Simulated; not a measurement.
## A plane-wave run on Zn₃P₂

Input file of the program:

```yaml
crystal:
  lattice:
    - [5.685485, 0.0, 0.0]
    - [0.0, 5.685485, 0.0]
    - [0.0, 0.0, 5.685485]
  atoms:
    - { symbol: Zn, position: [0.0, 0.5, 0.5] }
    - { symbol: Zn, position: [0.0, 0.5, 0.0] }
    - { symbol: Zn, position: [0.5, 0.0, 0.5] }
    - { symbol: Zn, position: [0.0, 0.0, 0.5] }
    - { symbol: Zn, position: [0.5, 0.0, 0.0] }
    - { symbol: Zn, position: [0.5, 0.5, 0.0] }
    - { symbol: P, position: [0.25, 0.25, 0.25] }
    - { symbol: P, position: [0.25, 0.75, 0.75] }
    - { symbol: P, position: [0.75, 0.75, 0.25] }
    - { symbol: P, position: [0.75, 0.25, 0.75] }
  symmetry: { tolerance: 0.0003 }
kpoints:
  mp_grid: { grid: [6, 6, 6], shift: [0, 0, 0] }
  band_path:
    path:
      - [0.0, 0.0, 0.0]
      - [0.0, 0.5, 0.0]
      - [0.5, 0.5, 0.0]
      - [0.0, 0.0, 0.0]
      - [0.5, 0.5, 0.5]
      - [0.0, 0.5, 0.0]
      - [0.5, 0.5, 0.5]
      - [0.5, 0.5, 0.0]
    npoints: 8
magnetization:
  spin_polarized: false
scf:
  occupations: { method: fermi_dirac }
  lower_state_search: "off"
  max_iter: 200
hamiltonian:
  pseudopotentials: { kind: paw }
  xc: pbe
basis:
  ecutwfc: 420
  fft_grid_basis: typed
output:
  forces: true
  stress: true
  eigenvalues: true
  bader: true
  populations: true
  elf: true
  write_potential: true
  volumetric_format: npy
  dos:
    e_range: [-12, 8]
    de: 0.05
    projected: { site_lists: { P: [P], Zn: [Zn] } }
checkpoint:
  read: saved_state
```

The run starts from an earlier solution of this cell. 

Output (shortened):

```
Pseudopotentials: kind: paw
Pseudopotential: Zn, paw, valence charge 12, recommended cutoff 420 eV (normal), Zn.paw
Pseudopotential: P, paw, valence charge 5, recommended cutoff 420 eV (normal), P.paw
Functional definition: PBE
  exchange = pbe_x(kappa = kappa, mu = beta*pi^2/3)
  correlation = pbe_c(beta = beta)
Crystal: 10 atoms, lattice volume = 183.782 Å³
Basis set: ecut = 420 eV, 3695 PW (Γ), exchange–correlation on 80×80×80 points (8 copies of the dense FFT grid, shifted against one another)
Bands: 56, of which v1, the nominal top of the filled ones, is band 46 counted from 1 (45 counted from 0)
Symmetry: 48 space group operations
Space group: Pn-3m (ITA 224), of the structure as read, at distance tolerance 1.7e-3 Å
k-points: 20 of 216
Initial density: read from a saved state, or passed on in memory by an earlier SCF of this step, an earlier step, the calling program or the single point that the run made first
Functional: x = pbe(κ = 0.804, μ = 0.2195), c = pbe(β = 0.0667)
SCF iter   1: F=—  Δρ=7.13e-4  dr2=1.54e-3
SCF iter   2: F=—  Δρ=6.42e-4  dr2=8.67e-4
SCF iter   3: F=—  Δρ=2.68e-4  dr2=7.63e-5
SCF iter   4: F=—  Δρ=4.25e-5  dr2=2.01e-6
SCF iter   5: F=-22937.1025 eV  Δρ=7.63e-6  dr2=6.86e-8
Free energy (F): -22937.1025 eV
Harris-Foulkes:  -22937.1025 eV  (|F-HF|=9.91e-8)
Internal energy: -22937.0551 eV  (E = F + TS)
E sigma→0 (E₀):  -22937.0788 eV
Entropy (-TS):   -0.0473 eV (-4.733 meV/atom)
Fermi energy:    7.8584 eV
--- Per-component energies (eV) ---
  E_band       = 112.2525
  E_kinetic    = 1065.8084
  E_local      = -11647.8380  (includes V_loc(G=0)·N_el)
  E_nonlocal   = 3811.3189
  E_hartree    = 4918.4437
  E_xc         = -1069.6902
  E_vxc        = -555.5289  (∫ρ·V_xc dr)
  E_paw        = -13236.8908  (= ΣΔE_a)
  E_vpaw       = -2398.4215  (= ΣTr[D̂ρ^β])
  E_aug_tail   = -0.0022  (compensation charges beyond the density's cutoff)
  E_ewald      = -6778.2050
  E_smearing   = -0.0473  (= −TS)
--- Stress (GPa, compression-positive) ---
        0.9595       0.0000       0.0000
        0.0000       0.9595       0.0000
        0.0000       0.0000       0.9595
  P = ⅓ Tr σ = 0.9595 GPa (9.595 kbar)
--- Löwdin populations: 10 sites ---
  site symbol       q [e]
     0     Zn     10.8171
     1     Zn     10.8171
     2     Zn     10.8171
     3     Zn     10.8171
     4     Zn     10.8171
     5     Zn     10.8171
     6      P      6.4543
     7      P      6.4543
     8      P      6.4543
     9      P      6.4543
  spilling = 0.0139 (of n_electrons = 92.0000)
```

Origin: a database entry at a rescaled volume.

Timing: the run behind this (10 atoms in its input) took 1.9 min of wall time on one thread (processor not recorded). The program was a development build.
